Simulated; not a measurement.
## What is wrong with this input? (TaAs₂)

Someone meant to compute TaAs₂ with PBE, plane waves and PAW and wrote this input.

```yaml
crystal:
  lattice:
    - [4.683749572, -1.7099525662, 0.0]
    - [4.683749572, 1.7099525662, 0.0]
    - [-3.8745662758, 0.0, 6.7702717248]
  atoms:
    - { symbol: Ta, position: [0.84251006, 0.84251006, 0.80383671] }
    - { symbol: Ta, position: [0.15748994, 0.15748994, 0.19616329] }
    - { symbol: As, position: [0.13975319, 0.13975319, 0.52783753] }
    - { symbol: As, position: [0.86024681, 0.86024681, 0.47216247] }
    - { symbol: As, position: [0.5943456, 0.5943456, 0.89408287] }
    - { symbol: As, position: [0.4056544, 0.4056544, 0.10591713] }
basis:
  ecutwfc: 420
kpoints:
  mp_grid: { grid: [12, 12, 6] }
hamiltonian:
  xc: pbe
scf:
  occupations: { method: gaussian, width: 0.1 }
  max_iter: 3
output:
  forces: true
  stress: true
  eigenvalues: true
```

Command:

```bash
dft run input.yaml --threads 1 --pin off --max-ram 2560MiB --backend cpu --events-out ev --progress --plain --runs-dir out
```

Output, shortened (HF is the Harris–Foulkes energy, dr2 the density residual in eV):

```text
Pseudopotential: Ta, paw, valence charge 13, recommended cutoff 420 eV (normal)
Pseudopotential: As, paw, valence charge 15, recommended cutoff 420 eV (normal)
Crystal: 6 atoms, lattice volume = 108.446 Å³
Basis set: ecut = 420 eV, 2141 PW (Γ), exchange–correlation on 72×72×108 points (8 copies of the dense FFT grid, shifted against one another)
Bands: 52, of which v1, the nominal top of the filled ones, is band 43 counted from 1 (42 counted from 0)
Symmetry: 4 space group operations
Space group: C2/m (ITA 12), of the structure as read, at distance tolerance 4.8e-5 Å
k-points: 242 of 864
Initial density: superposition of atomic densities, corrected by the library's trained network
SCF iter   1: HF=-39291.862527 eV  Δρ=4.63e-3  dr2=1.93e-2
SCF iter   2: HF=-39291.865609 eV  Δρ=2.75e-3  dr2=8.03e-3
SCF iter   3: HF=-39291.866914 eV  Δρ=3.97e-4  dr2=5.09e-4
Error: did not converge after 3 iterations: dr2 = 5.09e-4 (threshold 1.00e-7), under the density mixer `msr1`, which `scf.mixing.algorithm: auto` chose by the deck's other keys (type `scf.mixing.algorithm: msr1` to keep it); raise `scf.max_iter`, which need not help a stalled SCF …
```

Question: Why did this happen?

Answer: The fault is too few SCF iterations allowed. The limit came before the density residual met its threshold. The cure is a higher or no limit.

The change to the input:

```diff
 scf:
-  max_iter: 3
```

The mended run converges, with a largest force of 0.204 eV/Å, no gap.

The mended run took 82 s on 1 thread of Intel(R) Xeon(R) Processor @ 2.70GHz, with other jobs on the host, peak memory 1.1 GiB.